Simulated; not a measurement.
# AgAu: enthalpy against pressure

AgAu, P-6m2, a = 2.930 Å, c = 4.815 Å. The structure is a Materials Project entry; whether it is the stable form wasn't checked. The program: PBE, PAW, 420 eV, Γ-centred 18×18×10 mesh on 2 atoms, Gaussian smearing 0.10 eV; no spin polarisation. Cell and atoms are relaxed at each pressure, and no other structure is tried, so the rows at high pressure may lie past a change of phase. y is the enthalpy over the state at zero pressure; there V0 = 17.900 Å³/atom. The pressures are the targets, met within 0.06 GPa.

```tsv
P (GPa)	y (eV/atom)
-3.0	-0.3399
0.0	0.0000
3.0	0.3310
8.0	0.8663
15.0	?
30.0	3.0545
60.0	5.7647
```

Task: Fit y = c1 P + c2 P² + c3 P³ to the other rows, say what c1 and c2 mean, and predict the missing value.

Result: Least squares on the rows shown. y = 0.11142 P − 0.00038502 P² + 2.1556×10⁻⁶ P³. Since dH/dP = V, c1 is V0: 0.11142 eV/GPa × 160.2 = 17.849 Å³ against 17.900; c2 = −V0/(2B0) gives B0 = 145 GPa, where a Birch–Murnaghan fit to the volumes of the same runs (not shown) gives 113 GPa: a cubic over this range folds the higher terms into c2. Above P = −c2/(3 c3) = 60 GPa the cubic's slope, the volume, would rise with pressure, so the form fails there. At P = 15.0 the fit asked for gives 1.5919 eV/atom. The run gave 1.5881 eV/atom, so the fit is 0.0038 eV/atom too high, 0.062 % of the span of the series, against an rms of 0.0012 eV/atom on the fitted rows. With a term in P⁴ added, a fit to the same known rows predicts 1.5870 eV/atom, so most of the miss is curvature that the known rows already hold.

Spin–orbit coupling is left out, which can shift energies with elements as heavy as these.

Time and hardware: 7 of the runs behind this (inputs of 2 atoms) needed 25 to 55 s of wall time each (median 30 s), on one thread (processor not recorded). Among them: PBE cell relaxation, 55 s. The program was a development build.
